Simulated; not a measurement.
**SnSb under pressure: fit and missing row**

SnSb, R-3m, a = 4.371 Å, c = 10.739 Å. The structure is a COD entry; whether it is the stable form wasn't checked. The program: PBE, PAW, 420 eV, Γ-centred 12×12×12 mesh on 2 atoms, Gaussian smearing 0.10 eV; no spin polarisation. Cell and atoms are relaxed at each pressure, and no other structure is tried, so the rows at high pressure may lie past a change of phase.

```
V (Å³/atom) P (GPa)
          ?    59.95
     22.154    29.99
     24.578    14.97
     26.350     7.99
     28.154     2.95
     29.622     0.01
     31.802    -3.02
```

Task: Take V0 = 29.622 Å³/atom, count pressures from its P0 = 0.01 GPa, fit the third-order Birch–Murnaghan form to the other rows, and predict the missing volume.

Result: With the Eulerian strain f = ½[(V0/V)^(2/3) − 1] and y = (P − P0)/[3f(1 + 2f)^(5/2)], the form is the line y = B0 + 1.5 B0 (B0′ − 4) f. Rows (f, y): 0.10685, 57.6; 0.06626, 55.1; 0.04058, 53.9; 0.01723, 52.3; -0.02312, 49.2. Means f = 0.04156, y = 53.620; Σ(Δf)² = 0.009649, ΣΔfΔy = 0.6141; the slope is their ratio. y = 50.97 + 63.65 f GPa, so B0 = 51.0 GPa and B0′ = 4 + 2 × (63.65)/(3 × 50.97) = 4.83. P = 59.95 GPa is met at f = 0.16180 (y = 61.27), so V = V0 (1 + 2f)^(−3/2) = 19.453 Å³/atom. The run gave 19.415 Å³/atom, so the fit is 0.038 Å³/atom too high, 0.31 % of the span of the series, against an rms of 0.012 Å³/atom on the fitted rows. The row lies outside the fitted range. A fourth-order term fitted to the same rows gives P = 59.17 GPa at this row's volume (the line 60.52, the run 59.95), no gain.

The mesh isn't the same in all rows (12×12×12, 15×15×15).

Time and hardware: 7 of the runs behind this (inputs of 2 atoms) needed 55 s to 2.5 min of wall time each (median 79 s), on one thread of Arm Neoverse V1 (where recorded). Among them: PBE cell relaxation, 55 s. Some hosts were shared, so the times are rough. The program was a development build.
